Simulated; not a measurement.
Geometry optimisation: input, command and trajectory.

```yaml
crystal:
  lattice:
    - [1.9058775084, -5.8897831926, 0.0]
    - [1.9058775084, 5.8897831926, 0.0]
    - [0.0, 0.0, 3.8814916476]
  atoms:
    - { symbol: Ti, position: [0.6564892695, 0.3435107305, 0.0] }
    - { symbol: Ti, position: [0.3435107305, 0.6564892695, 0.0] }
    - { symbol: Al, position: [0.0, 0.0, 0.0] }
    - { symbol: Al, position: [0.8278209122, 0.1721790878, 0.5] }
    - { symbol: Al, position: [0.1721790878, 0.8278209122, 0.5] }
    - { symbol: Al, position: [0.5, 0.5, 0.5] }
basis:
  ecutwfc: 420
kpoints:
  mp_grid: { grid: [10, 10, 10] }
hamiltonian:
  xc: pbe
scf:
  occupations: { method: gaussian, width: 0.1 }
output:
  forces: true
  stress: true
  eigenvalues: true
  write_density: true
  write_potential: true
  elf: true
  volumetric_format: npy
relax:
  adjacent_minimum: "off"
  f_tol: 0.01
  max_steps: 30
  cell: { stress_tol: 0.1, fix: [volume] }
```

```bash
dft run input.yaml --threads 1 --pin off --max-ram 2560MiB --backend cpu --events-out ev --progress --plain --runs-dir out
```

The calculation used DFT PBE, scalar-relativistic, plane waves, PAW.

The volume is held at 0.91 times that of the relaxed cell.

Of 4 frames 3 are shown, positions in Å and forces in eV/Å; the SCF threshold varies from step to step. Steps run on the plane waves of an earlier cell, with a Pulay correction in the pressure. The basis is chosen afresh for the last frame, the zero of the energies, and at times for earlier ones too; energy and pressure step there, also at an unchanged geometry.

```xyz
6
Lattice="1.9059 -5.8898 0.0000 1.9059 5.8898 0.0000 0.0000 0.0000 3.8815" Properties=species:S:1:pos:R:3:forces:R:3 pbc="T T T" step=1 free_energy_over_end_meV_per_atom=0.04 pressure_GPa=12.41
Ti    1.9059   -1.8434    0.0000    0.0000   -0.0297    0.0000
Ti    1.9059    1.8434    0.0000    0.0000    0.0297    0.0000
Al    0.0000    0.0000    0.0000    0.0000    0.0000    0.0000
Al    1.9059   -3.8616    1.9407    0.0000   -0.0393    0.0000
Al    1.9059    3.8616    1.9407    0.0000    0.0393    0.0000
Al    1.9059    0.0000    1.9407    0.0000    0.0000    0.0000
6
Lattice="1.9064 -5.8907 0.0000 1.9064 5.8907 0.0000 0.0000 0.0000 3.8798" Properties=species:S:1:pos:R:3:forces:R:3 pbc="T T T" step=2 free_energy_over_end_meV_per_atom=0.00 pressure_GPa=12.38
Ti    1.9064   -1.8469    0.0000    0.0000    0.0125    0.0000
Ti    1.9064    1.8469    0.0000    0.0000   -0.0125    0.0000
Al    0.0000    0.0000    0.0000    0.0000    0.0000    0.0000
Al    1.9064   -3.8657    1.9399    0.0000   -0.0072    0.0000
Al    1.9064    3.8657    1.9399    0.0000    0.0072    0.0000
Al    1.9064    0.0000    1.9399    0.0000    0.0000    0.0000
6
Lattice="1.9062 -5.8913 0.0000 1.9062 5.8913 0.0000 0.0000 0.0000 3.8799" Properties=species:S:1:pos:R:3:forces:R:3 pbc="T T T" step=4 free_energy_over_end_meV_per_atom=0.00 pressure_GPa=12.38
Ti    1.9062   -1.8462    0.0000    0.0000   -0.0015    0.0000
Ti    1.9062    1.8462    0.0000    0.0000    0.0015    0.0000
Al    0.0000    0.0000    0.0000    0.0000    0.0000    0.0000
Al    1.9062   -3.8666    1.9399    0.0000    0.0013    0.0000
Al    1.9062    3.8666    1.9399    0.0000   -0.0013    0.0000
Al    1.9062    0.0000    1.9399    0.0000    0.0000    0.0000
```

The run took 100 s on 1 thread of Intel(R) Xeon(R) Platinum 8259CL CPU @ 2.50GHz (Skylake/Cascade Lake), on a shared host, peak memory 0.65 GiB.